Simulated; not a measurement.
# SiO2 (Ama2): a series of runs, part 2 of 2

The steps go on from the part before.

**3. Single point, PBE**

input.yaml

```yaml
crystal:
  lattice:
    - [8.27706003, 0.0, 0.0]
    - [0.0, 4.40433797, 2.4810154021]
    - [0.0, -4.40433797, 2.4810154021]
  atoms:
    - { symbol: Si, position: [0.06267094, 0.65976343, 0.33132652] }
    - { symbol: Si, position: [0.56267094, 0.33132652, 0.65976343] }
    - { symbol: Si, position: [0.43732906, 0.65976343, 0.33132652] }
    - { symbol: Si, position: [0.93732906, 0.33132652, 0.65976343] }
    - { symbol: O, position: [0.95668027, 0.96807212, 0.53467447] }
    - { symbol: O, position: [0.5, 0.39658322, 0.39658322] }
    - { symbol: O, position: [0.04331973, 0.53467447, 0.96807212] }
    - { symbol: O, position: [0.75, 0.42638748, 0.73876801] }
    - { symbol: O, position: [0.45668027, 0.53467447, 0.96807212] }
    - { symbol: O, position: [0.25, 0.73876801, 0.42638748] }
    - { symbol: O, position: [0.54331973, 0.96807212, 0.53467447] }
    - { symbol: O, position: [0.0, 0.39658322, 0.39658322] }
hamiltonian:
  xc: pbe
  pseudopotentials: { kind: paw }
kpoints:
  mp_grid: { grid: [4, 6, 6] }
scf:
  occupations: { method: fermi_dirac, width: 0.05 }
basis:
  ecutwfc: "250 eV"
output:
  forces: true
  stress: true
  eigenvalues: true
  write_density: true
  write_potential: true
  elf: true
  volumetric_format: npy
```

Potentials or basis: built-in PAW.

The run is started by

```sh
$ dft run input.yaml --threads 4 --pin off --max-ram 11264MiB --backend cpu --events-out ev --progress --plain --runs-dir out
```

What it wrote:

```text
Warning: basis.ecutwfc = 250 eV is below the records' recommended 420 eV, and the density's cutoff is lower with it unless basis.ecutrho_ratio is high enough to keep the records' density cutoff: compare with a run at a higher cutoff
Warning: RAYON_NUM_THREADS=4 ignored (pool sized by the plan → 4); use --threads N
Engine: dft, aarch64-unknown-linux-gnu
Pseudopotentials: kind: paw
Pseudopotential: Si, paw, valence charge 4, recommended cutoff 420 eV (normal), Si.paw
Pseudopotential: O, paw, valence charge 6, recommended cutoff 420 eV (normal), O.paw
Functional definition: PBE
  parameter kappa = 0.804
  parameter beta = 0.06672455060314922
  exchange = pbe_x(kappa = kappa, mu = beta*pi^2/3)
  correlation = pbe_c(beta = beta)
Crystal: 12 atoms, lattice volume = 180.891 Å³
Basis set: ecut = 250 eV, 1653 PW (Γ), exchange–correlation on 90×54×54 points (8 copies of the dense FFT grid, shifted against one another)
Bands: 44, of which v1, the nominal top of the filled ones, is band 32 counted from 1 (31 counted from 0)
Symmetry: 4 space group operations
Space group: Ama2 (ITA 40), of the structure as read, at distance tolerance 5.7e-5 Å
k-points: 39 of 144 (time reversal used)
Non-local potential: Si, projectors of the file, l = 0: 2, l = 1: 2, l = 2: 2
Non-local potential: O, projectors of the file, l = 0: 2, l = 1: 2, l = 2: 1
PAW form: soft (Blöchl's): semilocal exchange-correlation on the pseudo side does not see the compensation charge
PAW one-centre angular grid: Si, 110 points (default); XC on 64 Gauss nodes
PAW one-centre angular grid: O, 110 points (default); XC on 64 Gauss nodes
Initial density: superposition of atomic densities (neutral atoms: chi_scale 0, normalization atom), corrected by the library's trained network
Initial wavefunctions: pseudopotential atomic-orbital guess
Functional: x = pbe(κ = 0.804, μ = 0.2195149727645171), c = pbe(β = 0.06672455060314922)
SCF iter   1: F=—  HF=-7081.448149 eV  |F-HF|=—  |Δ(HF+E_count)|=         —  Δρ=4.93e-2  dr2=1.35e0  ethr=1.77e-3  ⟨swp⟩=6.9  Hψ=8443  notcnv=0  defer=65
preconditioner: auto → Resta (q_TF=auto, 2.294 Å⁻¹)  ε∞=2.8  [insulator: Δε(μ)=5.450 eV  Ē_g=16.557 eV  σ=0.050 eV  W_gap=1.00  n_scr=36 (ndim 8)  ℏωp=22.1 eV  f_vac=0.256  D(μ)=0.00/eV (n_scr^D=0)  ε∞_Penn≈2.8]
SCF iter   2: F=—  HF=-7081.086796 eV  |F-HF|=—  |Δ(HF+E_count)|=   3.61e-1  Δρ=1.66e-2  dr2=1.14e-1  ethr=1.77e-3  ⟨swp⟩=2.4  Hψ=3434  notcnv=0  defer=194
SCF iter   3: F=—  HF=-7081.116709 eV  |F-HF|=—  |Δ(HF+E_count)|=   2.99e-2  Δρ=8.12e-3  dr2=2.54e-2  ethr=1.79e-4  ⟨swp⟩=2.0  Hψ=1796  notcnv=0  defer=194
SCF iter   4: F=—  HF=-7081.127822 eV  |F-HF|=—  |Δ(HF+E_count)|=   1.11e-2  Δρ=1.69e-4  dr2=2.04e-5  ethr=3.97e-5  ⟨swp⟩=2.9  Hψ=2975  notcnv=0  defer=194
SCF iter   5: F=—  HF=-7081.126988 eV  |F-HF|=—  |Δ(HF+E_count)|=   8.34e-4  Δρ=6.46e-5  dr2=5.71e-6  ethr=3.19e-8  ⟨swp⟩=2.1  Hψ=2897  notcnv=0  defer=194
SCF iter   6: F=—  HF=-7081.126989 eV  |F-HF|=—  |Δ(HF+E_count)|=   5.81e-7  Δρ=3.88e-5  dr2=2.05e-6  ethr=8.92e-9  ⟨swp⟩=2.0  Hψ=2771  notcnv=0  defer=194
SCF iter   7: F=—  HF=-7081.126988 eV  |F-HF|=—  |Δ(HF+E_count)|=   3.43e-7  Δρ=8.62e-6  dr2=1.09e-7  ethr=3.20e-9  ⟨swp⟩=2.0  Hψ=2346  notcnv=0  defer=194
SCF iter   8: F=-7081.126988 eV  HF=-7081.126988 eV  |F-HF|=2.26e-9  |Δ(HF+E_count)|=   3.15e-8  Δρ=1.16e-6  dr2=2.91e-9  ethr=1.56e-10  ⟨swp⟩=16.5  Hψ=12569  notcnv=0
SCF 1 converged in 8 iterations: F = -7081.126988 eV  dr2 = 2.91e-9
SCF converged after 8 iterations
Free energy (F): -7081.126988 eV
Harris-Foulkes:  -7081.126988 eV  (|F-HF|=2.26e-9)
Internal energy: -7081.126988 eV  (E = F + TS)
E sigma→0 (E₀):  -7081.126988 eV
Fermi energy:    3.703868 eV
--- Per-component energies (eV) ---
  E_band       = -386.474087
  E_kinetic    = 1670.148372
  E_local      = -4724.436226  (includes V_loc(G=0)·N_el)
  E_nonlocal   = 425.966664
  E_hartree    = 1750.069692
  E_xc         = -835.625845
  E_vxc        = -972.237682  (∫ρ·V_xc dr)
  E_paw        = -3305.655716  (= ΣΔE_a)
  E_vpaw       = -286.169759  (= ΣTr[D̂ρ^β])
  E_aug_tail   = 0.113764  (compensation charges beyond the density's cutoff)
  E_ewald      = -2061.707695
  E_smearing   = -0.000000  (= −TS)
  E_closure    = 0.000000  (closes the sum)
  Σ components = -7081.126988   (vs F -7081.126988, Δ=0.00e0)
--- Forces (eV/Å), atoms counted from 1 ---
  atom   1  Si     0.00712504     0.00919314    -0.00010625
  atom   2  Si     0.00712504    -0.00919314    -0.00010625
  atom   3  Si    -0.00712504     0.00919314    -0.00010625
  atom   4  Si    -0.00712504    -0.00919314    -0.00010625
  atom   5  O     -0.35676941    -0.31415230     0.03203079
  atom   6  O      0.00000000    -0.00000000    -0.48926099
  atom   7  O      0.35676941     0.31415230     0.03203079
  atom   8  O      0.00000000     0.08149708     0.42554579
  atom   9  O     -0.35676941     0.31415230     0.03203079
  atom  10  O      0.00000000    -0.08149708     0.42554579
  atom  11  O      0.35676941    -0.31415230     0.03203079
  atom  12  O      0.00000000    -0.00000000    -0.48926099
  max |Σ_I F_I| component: 2.68e-4 eV/Å
--- Stress (GPa, compression-positive) ---
        6.654762      -0.000000      -0.000000
       -0.000000       6.609887       0.000000
       -0.000000       0.000000       6.823817
  P = ⅓ Tr σ = 6.6962 GPa (66.962 kbar)
--- Band table (eV; the first three rows and the last of 39) ---
  k-point 0: bands = ["-18.7516", "-18.3225", "-17.3603", "-16.7499", "-16.7442", "-16.7137", "-16.7020", "-16.7011", "-8.5121", "-7.4964", "-5.3126", "-4.8411", "-4.7391", "-4.6273", "-4.4945", "-4.3205", "-2.1300", "-1.9262", "-1.5042", "-1.3776", "-1.1609", "-0.9462", "-0.8850", "-0.8826", "-0.8726", "-0.8139", "-0.0103", "0.0525", "0.1101", "0.4315", "0.6801", "0.7950", "6.4691", "8.8285", "9.5276", "9.9006", "10.0756", "11.0009", "11.1237", "11.2736", "11.5445", "11.7124", "12.5246", "12.5251"]
  k-point 1: bands = ["-18.6790", "-18.2444", "-17.4492", "-16.8292", "-16.7552", "-16.7508", "-16.7085", "-16.7076", "-8.3239", "-7.3110", "-5.5845", "-4.9077", "-4.7015", "-4.5809", "-4.3456", "-4.2256", "-2.1658", "-1.9571", "-1.5142", "-1.4536", "-1.1810", "-1.1383", "-0.9527", "-0.8815", "-0.7885", "-0.6398", "-0.2056", "0.0753", "0.0763", "0.4572", "0.6226", "0.7664", "6.8607", "9.1369", "9.6361", "9.9779", "10.2282", "10.8701", "10.9428", "11.0349", "11.7786", "11.8837", "12.3855", "12.4836"]
  k-point 2: bands = ["-18.4861", "-18.0354", "-17.6814", "-17.1157", "-16.7610", "-16.7542", "-16.7198", "-16.7157", "-7.8431", "-6.8565", "-6.1000", "-5.1622", "-4.5754", "-4.4565", "-4.1373", "-4.0506", "-2.2244", "-1.9779", "-1.6582", "-1.5897", "-1.4788", "-1.0920", "-1.0550", "-0.7855", "-0.6145", "-0.5020", "-0.3156", "-0.0026", "0.1154", "0.4178", "0.4503", "0.7070", "7.8174", "9.8251", "9.8643", "10.0607", "10.3451", "10.6862", "10.9449", "10.9731", "11.4573", "11.7142", "12.2656", "12.2741"]
  k-point 38: bands = ["-18.1823", "-18.1823", "-17.5103", "-17.5103", "-16.7508", "-16.7508", "-16.7429", "-16.7429", "-7.1955", "-7.1955", "-5.5972", "-5.5972", "-4.3386", "-4.3386", "-4.2455", "-4.2455", "-2.0059", "-2.0059", "-1.5360", "-1.5360", "-1.4871", "-1.4871", "-1.1059", "-1.1059", "-0.8640", "-0.8640", "-0.2216", "-0.2216", "0.2951", "0.2951", "0.5181", "0.5181", "9.1681", "9.1681", "9.6125", "9.6125", "10.5532", "10.5532", "11.2927", "11.2927", "11.6661", "11.6661", "12.4545", "12.4545"]
```

Wall time 6.1 s (4 threads of Arm Neoverse V1, shared host); peak memory 0.41 GiB.

Results:

```yaml
Free_energy: -7081.1270 eV
Pressure: 6.7 GPa
Largest_force: 0.489 eV/Å
Band_gap_on_the_k_mesh: 5.67 eV, direct
```

Forces in eV/Å, atoms in the order of the input:
```
Si   0.007  0.009  0.000
Si   0.007 -0.009  0.000
Si  -0.007  0.009  0.000
Si  -0.007 -0.009  0.000
O   -0.357 -0.314  0.032
O    0.000  0.000 -0.489
O    0.357  0.314  0.032
O    0.000  0.081  0.426
O   -0.357  0.314  0.032
O    0.000 -0.081  0.426
O    0.357 -0.314  0.032
O    0.000  0.000 -0.489
```

Stress tensor (GPa, compression positive):
```
6.65 0.00 0.00
0.00 6.61 0.00
0.00 0.00 6.82
```

Levels at points of the mesh, in eV from the valence-band top:
```csv
k point,band 30,band 31,band 32,band 33,band 34,band 35
"(0.00, 0.00, 0.00)",-0.36,-0.11,0.00,5.67,8.03,8.73
"(0.00, 0.00, -0.50)",-0.54,-0.41,-0.10,7.97,8.50,9.34
"(0.00, -0.50, -0.50)",-0.58,-0.35,-0.07,8.00,8.46,9.18
"(-0.50, 0.00, 0.00)",-0.39,-0.08,-0.08,6.56,6.56,9.22
"(-0.50, 0.00, -0.50)",-0.46,-0.36,-0.26,8.30,8.57,8.74
"(-0.50, -0.50, -0.50)",-0.50,-0.28,-0.28,8.37,8.37,8.82
```

Caveat: the pressure holds a Pulay correction of +60.9 GPa for the finite cutoff; the cutoff lies under the one recommended for these potentials.

**4. Single point, PBE**

Edit input.yaml of step 3 so:

```diff
@@ -22,7 +22,5 @@
 kpoints:
-  mp_grid: { grid: [4, 6, 6] }
+  mp_grid: { grid: [2, 3, 3] }
 scf:
   occupations: { method: fermi_dirac, width: 0.05 }
-basis:
-  ecutwfc: "250 eV"
 output:
@@ -31,5 +29 @@
   eigenvalues: true
-  write_density: true
-  write_potential: true
-  elf: true
-  volumetric_format: npy
```

Potentials or basis: built-in PAW.

The run is started by

```sh
$ dft run input.yaml --threads 4 --pin off --max-ram 11264MiB --backend cpu --events-out ev --progress --plain --runs-dir out
```

What it wrote:

```text
Warning: RAYON_NUM_THREADS=4 ignored (pool sized by the plan → 4); use --threads N
[... 9 set-up lines as earlier in the session ...]
Crystal: 12 atoms, lattice volume = 180.891 Å³
Basis set: ecut = 420 eV, 3541 PW (Γ), exchange–correlation on 120×72×72 points (8 copies of the dense FFT grid, shifted against one another)
Bands: 44, of which v1, the nominal top of the filled ones, is band 32 counted from 1 (31 counted from 0)
[... 2 set-up lines as earlier in the session ...]
k-points: 8 of 18 (time reversal used)
[... 8 set-up lines as earlier in the session ...]
SCF iter   1: F=—  HF=-7096.322388 eV  |F-HF|=—  |Δ(HF+E_count)|=         —  Δρ=9.44e-4  dr2=5.35e-4  ethr=1.77e-3  ⟨swp⟩=7.0  Hψ=1872  notcnv=0  defer=14
preconditioner: auto → Resta (q_TF=auto, 2.294 Å⁻¹)  ε∞=2.8  [insulator: Δε(μ)=5.796 eV  Ē_g=16.687 eV  σ=0.050 eV  W_gap=1.00  n_scr=36 (ndim 8)  ℏωp=22.1 eV  f_vac=0.257  D(μ)=0.00/eV (n_scr^D=0)  ε∞_Penn≈2.8]
SCF iter   2: F=—  HF=-7096.325308 eV  |F-HF|=—  |Δ(HF+E_count)|=   2.92e-3  Δρ=5.15e-4  dr2=1.57e-4  ethr=8.35e-7  ⟨swp⟩=2.4  Hψ=696  notcnv=0  defer=23
SCF iter   3: F=—  HF=-7096.326256 eV  |F-HF|=—  |Δ(HF+E_count)|=   9.48e-4  Δρ=2.18e-4  dr2=5.60e-5  ethr=2.46e-7  ⟨swp⟩=2.0  Hψ=565  notcnv=0  defer=4
automatic band count: iteration 3 solves 41 bands in place of 44: the levels show a gap, and the empty bands left out lie too high to hold charge; the band table lists the bands solved (type scf.n_extra_bands for more)
SCF iter   4: F=—  HF=-7096.326418 eV  |F-HF|=—  |Δ(HF+E_count)|=   1.62e-4  Δρ=4.34e-5  dr2=2.63e-6  ethr=8.75e-8  ⟨swp⟩=2.0  Hψ=501  notcnv=0  defer=4
SCF iter   5: F=—  HF=-7096.326421 eV  |F-HF|=—  |Δ(HF+E_count)|=   3.39e-6  Δρ=1.72e-5  dr2=4.79e-7  ethr=4.11e-9  ⟨swp⟩=2.4  Hψ=573  notcnv=0  defer=4
SCF iter   6: F=—  HF=-7096.326422 eV  |F-HF|=—  |Δ(HF+E_count)|=   9.05e-7  Δρ=1.30e-5  dr2=2.25e-7  ethr=1.56e-10  ⟨swp⟩=10.2  Hψ=1711  notcnv=0
SCF iter   7: F=-7096.326422 eV  HF=-7096.326422 eV  |F-HF|=6.87e-9  |Δ(HF+E_count)|=   2.98e-8  Δρ=2.31e-6  dr2=5.79e-9  ethr=1.56e-10  ⟨swp⟩=3.1  Hψ=1410  notcnv=0
SCF 1 converged in 7 iterations: F = -7096.326422 eV  dr2 = 5.79e-9
SCF converged after 7 iterations
Free energy (F): -7096.326422 eV
Harris-Foulkes:  -7096.326422 eV  (|F-HF|=6.87e-9)
Internal energy: -7096.326422 eV  (E = F + TS)
E sigma→0 (E₀):  -7096.326422 eV
Fermi energy:    3.756318 eV
--- Per-component energies (eV) ---
  E_band       = -381.089502
  E_kinetic    = 1612.416041
  E_local      = -4751.861412  (includes V_loc(G=0)·N_el)
  E_nonlocal   = 481.541815
  E_hartree    = 1766.344365
  E_xc         = -817.437998
  E_vxc        = -948.802440  (∫ρ·V_xc dr)
  E_paw        = -3325.642463  (= ΣΔE_a)
  E_vpaw       = -307.091246  (= ΣTr[D̂ρ^β])
  E_aug_tail   = 0.020925  (compensation charges beyond the density's cutoff)
  E_ewald      = -2061.707695
  E_smearing   = -0.000000  (= −TS)
  E_closure    = -0.000000  (closes the sum)
  Σ components = -7096.326422   (vs F -7096.326422, Δ=0.00e0)
--- Forces (eV/Å), atoms counted from 1 ---
  atom   1  Si     0.00495489     0.00837460     0.00115970
  atom   2  Si     0.00495489    -0.00837460     0.00115970
  atom   3  Si    -0.00495489     0.00837460     0.00115970
  atom   4  Si    -0.00495489    -0.00837460     0.00115970
  atom   5  O     -0.19676106    -0.17551449     0.01418483
  atom   6  O      0.00000000    -0.00000000    -0.27290433
  atom   7  O      0.19676106     0.17551449     0.01418483
  atom   8  O      0.00000000     0.02194369     0.24221764
  atom   9  O     -0.19676106     0.17551449     0.01418483
  atom  10  O      0.00000000    -0.02194369     0.24221764
  atom  11  O      0.19676106    -0.17551449     0.01418483
  atom  12  O      0.00000000    -0.00000000    -0.27290433
  max |Σ_I F_I| component: 4.73e-6 eV/Å
--- Stress (GPa, compression-positive) ---
        4.428597      -0.000000       0.000000
       -0.000000       4.344968       0.000000
        0.000000       0.000000       4.607577
  P = ⅓ Tr σ = 4.4604 GPa (44.604 kbar)
--- Band table (eV; the first three rows and the last of 8) ---
  k-point 0: bands = ["-18.4677", "-18.0299", "-17.0420", "-16.4010", "-16.3994", "-16.3617", "-16.3517", "-16.3514", "-8.5046", "-7.4671", "-5.3092", "-4.8270", "-4.7165", "-4.6240", "-4.4466", "-4.3125", "-2.1183", "-1.9126", "-1.5130", "-1.3785", "-1.1326", "-0.9128", "-0.8796", "-0.8371", "-0.8362", "-0.7807", "0.0150", "0.0881", "0.1475", "0.5165", "0.7289", "0.8331", "6.6341", "8.9635", "9.5700", "9.9318", "10.1025", "11.0283", "11.1447", "11.3332", "11.5654"]
  k-point 1: bands = ["-18.1962", "-17.7357", "-17.3731", "-16.7876", "-16.4186", "-16.4115", "-16.3758", "-16.3705", "-7.8371", "-6.8403", "-6.0880", "-5.1656", "-4.5782", "-4.4717", "-4.1558", "-4.0654", "-2.2227", "-1.9857", "-1.6423", "-1.5851", "-1.4967", "-1.0844", "-1.0397", "-0.7641", "-0.6303", "-0.5030", "-0.3362", "0.0008", "0.1194", "0.4304", "0.4360", "0.7190", "7.9455", "9.9085", "9.9212", "10.0952", "10.3865", "10.7114", "10.9650", "11.0094", "11.4920"]
  k-point 2: bands = ["-17.7997", "-17.7991", "-17.3024", "-17.2776", "-16.4305", "-16.4095", "-16.3961", "-16.3897", "-6.9798", "-6.9183", "-5.9569", "-5.9095", "-4.3742", "-4.3298", "-4.1915", "-3.9873", "-2.2852", "-2.0122", "-1.9766", "-1.8251", "-1.3762", "-0.8609", "-0.8000", "-0.7602", "-0.6377", "-0.5239", "-0.4584", "-0.2232", "0.1435", "0.1829", "0.2086", "0.6438", "9.5760", "9.6767", "9.9050", "10.1833", "10.4310", "10.4458", "10.7683", "10.8540", "11.0902"]
  k-point 7: bands = ["-18.0289", "-18.0289", "-17.0190", "-17.0190", "-16.4037", "-16.4037", "-16.3910", "-16.3910", "-7.4407", "-7.4407", "-5.3774", "-5.3774", "-4.4542", "-4.4542", "-4.2742", "-4.2742", "-1.9056", "-1.9056", "-1.5309", "-1.5309", "-1.4394", "-1.4394", "-1.0396", "-1.0396", "-0.8353", "-0.8353", "-0.1138", "-0.1138", "0.2875", "0.2875", "0.5949", "0.5949", "8.5550", "8.5550", "10.0786", "10.0786", "10.6062", "10.6062", "11.3100", "11.3100", "11.6946"]
```

It took 2 s on 4 threads of Arm Neoverse V1, shared host; peak memory 0.44 GiB.

Results:

| Quantity | Value |
| --- | --- |
| Free energy | -7096.3264 eV |
| Pressure | 4.5 GPa |
| Largest force | 0.273 eV/Å |
| Band gap on the k mesh | 5.80 eV, direct |

Forces in eV/Å, atoms in the order of the input:
```
Si   0.005  0.008  0.001
Si   0.005 -0.008  0.001
Si  -0.005  0.008  0.001
Si  -0.005 -0.008  0.001
O   -0.197 -0.176  0.014
O    0.000  0.000 -0.273
O    0.197  0.176  0.014
O    0.000  0.022  0.242
O   -0.197  0.176  0.014
O    0.000 -0.022  0.242
O    0.197 -0.176  0.014
O    0.000  0.000 -0.273
```

Caveat: the k mesh is coarse (spacing up to 0.48 Å⁻¹), so the values aren't converged; odd divisions of the mesh miss points on the zone boundary, where band edges often lie, so the gap on the mesh can be too wide; the pressure holds a Pulay correction of +0.5 GPa for the finite cutoff.

**5. The runs side by side**

```tsv
task	level	cell	k mesh	cutoff (eV)	mesh quality	gap on the mesh (eV)	pressure (GPa)	largest force (eV/Å)
relaxation of cell and atoms	PBEsol+D3(BJ)	relaxed	4 × 6 × 6	420	not flagged	5.80	0.0	-
single point	PBE	as given	4 × 6 × 6	250	not flagged	5.67	6.7	0.49
single point	PBE	as given	2 × 3 × 3	420	coarse	5.80	4.5	0.27
```

Alike in all rows: potentials or basis built-in PAW; no spin polarisation; smearing fermi-dirac 0.05 eV.

Caveats: some runs use coarse meshes; the plane-wave basis is chosen anew once the cell has moved, so the energies of steps on either side of that aren't comparable (some runs); the PAW data sets come from PBE, with cores solved anew for the run's functional, which leaves a small shift of forces and pressure (some runs); the pressure holds a Pulay correction of +60.9 GPa for the finite cutoff (some runs); the cutoff lies under the one recommended for these potentials (some runs); odd divisions of the mesh miss points on the zone boundary, where band edges often lie, so the gap on the mesh can be too wide (some runs).

Total energies depend on the potentials used, so only differences within one code and one set of settings carry meaning.
